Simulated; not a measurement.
Relaxing VPt3

All numbers below come from DFT PBE, scalar-relativistic, plane waves, PAW.

The start is a database structure of VPt3, space group Pm-3m (No. 221).

Input of the last, converged step (default PAW datasets):

```yaml
crystal:
  lattice:
    - [3.9180977328, 0.0, 0.0]
    - [0.0, 3.9180977328, 0.0]
    - [0.0, 0.0, 3.9180977328]
  atoms:
    - { symbol: V, position: [0.0, 0.0, 0.0], spin: 1.58 }
    - { symbol: Pt, position: [0.0, 0.5, 0.5] }
    - { symbol: Pt, position: [0.5, 0.0, 0.5] }
    - { symbol: Pt, position: [0.5, 0.5, 0.0] }
basis:
  ecutwfc: 420
kpoints:
  mp_grid: { grid: [12, 12, 12] }
hamiltonian:
  xc: pbe
scf:
  occupations: { method: gaussian, width: 0.1 }
output:
  forces: true
  stress: true
  eigenvalues: true
  populations: true
magnetization:
  spin_polarized: true
relax:
  adjacent_minimum: "off"
  f_tol: 0.01
  max_steps: 80
  cell: { stress_tol: 0.05 }
```

Launched as:

```bash
dft run input.yaml --threads 1 --pin off --max-ram 2560MiB --backend cpu --events-out ev --progress --plain --runs-dir out
```

The run took 3 min on 1 thread of Intel(R) Xeon(R) Platinum 8259CL CPU @ 2.50GHz (Skylake/Cascade Lake), with other jobs on the host, peak memory 0.64 GiB.

The program printed at the end:

```
SCF converged after 7 iterations
Magnetization: 1.2875 μB (34.1438 up, 32.8562 down)
Absolute magnetization: 1.9012 μB (∫|ρ↑−ρ↓|, with the PAW one-centre terms)
Spin contamination: 0.1619 ħ² per cell (⟨S²⟩ above its minimum at these occupations)
Per-site moments (μB) at R_I (Å): [(1.453394, 1.143167), (-0.093781, 1.143167), (-0.093781, 1.143167), (-0.093781, 1.143167)]
Free energy (F): -40483.240018 eV
Harris-Foulkes:  -40483.240018 eV  (|F-HF|=2.91e-11)
Internal energy: -40483.216895 eV  (E = F + TS)
E sigma→0 (E₀):  -40483.228456 eV
Entropy (-TS):   -0.023122 eV (-5.781 meV/atom)
Fermi energy:    21.587478 eV
--- Per-component energies (eV) ---
  E_band       = -589.969834
  E_kinetic    = 2247.119649
  E_local      = -5471.108103  (includes V_loc(G=0)·N_el)
  E_nonlocal   = 551.307663
  E_hartree    = 2110.184175
  E_xc         = -916.825689
  E_vxc        = -1075.248918  (∫ρ·V_xc dr)
  E_paw        = -29473.942311  (= ΣΔE_a)
  E_vpaw       = -1062.409354  (= ΣTr[D̂ρ^β])
  E_aug_tail   = 0.000882  (compensation charges beyond the density's cutoff)
  E_ewald      = -9529.953162
  E_smearing   = -0.023122  (= −TS)
  E_closure    = 0.000000  (closes the sum)
  Σ components = -40483.240018   (vs F -40483.240018, Δ=0.00e0)
--- Forces (eV/Å), atoms counted from 1 ---
  atom   1  V      0.00000000     0.00000000     0.00000000
  atom   2  Pt     0.00000000     0.00000000     0.00000000
  atom   3  Pt     0.00000000     0.00000000     0.00000000
  atom   4  Pt     0.00000000     0.00000000     0.00000000
  max |Σ_I F_I| component: 1.37e-29 eV/Å
--- Stress (GPa, compression-positive) ---
       -0.000873       0.000000       0.000000
        0.000000      -0.000873       0.000000
        0.000000       0.000000      -0.000873
  P = ⅓ Tr σ = -0.0009 GPa (-0.009 kbar)
  k-point 0 ↑: bands = ["-77.1511", "-77.1176", "-77.1176", "-43.8328", "-31.5119", "-31.5119", "-31.5119", "-31.3139", "-31.3139", "-31.3139", "-31.1918", "-31.1918", "-31.1918", "-17.6512", "-17.6512", "-17.6512", "11.7664", "14.5592", "15.0436", "15.0436", "15.3079", "15.3079", "15.3079", "18.3165", "18.3165", "18.3165", "20.1658", "20.1658", "21.3845", "21.9048", "21.9048", "21.9048", "22.2700", "22.2700", "22.8861", "22.8861", "22.8861", "23.3159", "23.3159", "23.3159", "29.8682", "29.8682"]
  k-point 1 ↑: bands = ["-77.1506", "-77.1181", "-77.1176", "-43.8328", "-31.5088", "-31.5088", "-31.5067", "-31.3147", "-31.3147", "-31.3141", "-31.1975", "-31.1941", "-31.1941", "-17.6521", "-17.6514", "-17.6514", "11.8568", "14.6169", "15.0737", "15.1181", "15.3408", "15.3620", "15.3620", "18.2620", "18.3456", "18.3456", "20.0911", "20.1815", "21.3031", "21.4545", "21.4545", "21.9050", "22.1774", "22.2302", "22.5599", "22.5599", "22.8855", "22.8984", "24.0461", "24.0461", "29.7676", "30.1788"]
  k-point 2 ↑: bands = ["-77.1491", "-77.1196", "-77.1176", "-43.8329", "-31.4999", "-31.4999", "-31.4913", "-31.3174", "-31.3174", "-31.3147", "-31.2140", "-31.2005", "-31.2005", "-17.6547", "-17.6519", "-17.6519", "12.1230", "14.7813", "15.1553", "15.3355", "15.4369", "15.5234", "15.5234", "18.1075", "18.4249", "18.4249", "19.8742", "20.2237", "20.6231", "20.6231", "21.0576", "21.6735", "21.9057", "22.1267", "22.1891", "22.2233", "22.2233", "22.8841", "25.1072", "25.1072", "29.5064", "30.5134"]
  k-point 83 ↓: bands = ["-77.1784", "-77.1784", "-77.1784", "-42.3490", "-31.6765", "-31.5394", "-31.5394", "-31.5394", "-31.2707", "-31.2707", "-31.2654", "-31.2654", "-31.2654", "-16.1907", "-16.1907", "-16.1907", "14.6201", "14.6201", "14.6201", "14.9617", "17.4693", "17.4693", "17.4693", "18.3576", "18.3576", "18.3576", "19.0272", "19.0272", "20.9370", "21.2170", "21.2170", "21.2170", "21.3807", "21.3807", "21.3807", "23.0955", "23.0955", "23.0955", "23.6243", "23.6243", "27.2565", "27.2565"]
--- Relaxed structure (3 steps of the walk, 2 accepted, 1 SCFs on fresh bases) ---
  F+E_penalty+E_count = -40483.24001758 eV   max|allowed force component| = 7.428e-30 eV/Å   (the final SCF, on the basis selected at the relaxed cell)
  cell:  # Å, volume = 60.2008 Å³
    - [3.919230, 0.000000, 0.0]
    - [0.000000, 3.919230, 0.0]
    - [0.0, 0.0, 3.919230]
  atoms:
    - { symbol: V, position: [0.000000, 0.000000, 0.0] }
    - { symbol: Pt, position: [0.000000, 0.5, 0.5] }
    - { symbol: Pt, position: [0.5, 0.000000, 0.5] }
    - { symbol: Pt, position: [0.5, 0.5, 0.0] }
--- Löwdin populations: 4 sites ---
  site symbol q [e]    m [muB]
     0      V     12.6535     1.6201
     1     Pt     17.9035    -0.1118
     2     Pt     17.9035    -0.1118
     3     Pt     17.9035    -0.1118
  spilling = 0.009494 (of n_electrons = 67.000000)
```

Total energies depend on the potentials used, so only differences within one code and one set of settings carry meaning.

The result has space group Pm-3m (No. 221). V is coordinated by 12 Pt at 2.77 Å; around Pt lie 4 V at 2.77 Å and 8 Pt at 2.77 Å.

Against the elements it lies at -0.44 eV/atom. Formation energies are uncorrected and refer to the elements' standard structures at the same level.

The k mesh leaves about 4 meV/atom of noise in metals. Spin–orbit coupling is left out.

A structure relaxed within its symmetry needn't be a true minimum.